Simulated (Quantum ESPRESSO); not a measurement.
**CrN: zone-centre phonons under several settings**

```
Cr N
1.0
     0.00000    2.19986    2.19986
     2.19986    0.00000    2.19986
     2.19986    2.19986    0.00000
Cr N
1 1
Direct
  0.75000 0.75000 0.75000
  0.00000 0.00000 0.00000
```

The cell comes from a database or a generator and needn't be the stable form of this composition.

All runs used Quantum ESPRESSO 7.5; potentials PseudoDojo 0.4.1 SR PBEsol standard; k mesh 10 × 10 × 10; collinear spin, ferromagnetic start; cutoff 1279 eV; occupations cold, width 0.2 eV.

```tsv
level	geometry	volume (Å³/atom)	pressure (GPa)	lowest optical mode without the field (cm⁻¹)
PBEsol	relaxed at 0 GPa	10.24	0.0	560
PBEsol	relaxed at 5 GPa	10.02	5.0	569
PBEsol	relaxed at 10 GPa	9.82	10.0	581
PBEsol	relaxed at 20 GPa	9.43	20.0	604
PBEsol	relaxed at 40 GPa	?	40.0	?
```

Task: What stands in the row left open?

Result: Volume 8.85 Å³/atom; lowest optical mode without the field 660 cm⁻¹.

Caveats: before the sum rule the acoustic modes lie tens of cm⁻¹ from zero, a sign that the density grid also shifts the optical modes; a cell with one magnetic atom can't hold antiferromagnetic order, which such compounds often take; the cell is more than 3 GPa from zero pressure, which shifts response properties (some runs); the mesh is thin for the phonons of a metal (some runs); the volume moved by over 15 % at a fixed basis, so the end points are rough (some runs).

For the row left open. Caveat: the mesh is thin for the phonons of a metal; the volume moved by over 15 % at a fixed basis, so the end points are rough; the cell is more than 3 GPa from zero pressure, which shifts response properties; before the sum rule the acoustic modes lie tens of cm⁻¹ from zero, a sign that the density grid also shifts the optical modes; a cell with one magnetic atom can't hold antiferromagnetic order, which such compounds often take.

Timing: 5 timed runs behind this (PBEsol phonon) took 4.7 to 6.1 min of wall time each (median 5.2 min), on 4 MPI ranks of AMD EPYC 7R13 (Zen 3). The hosts were shared, so the times are rough.
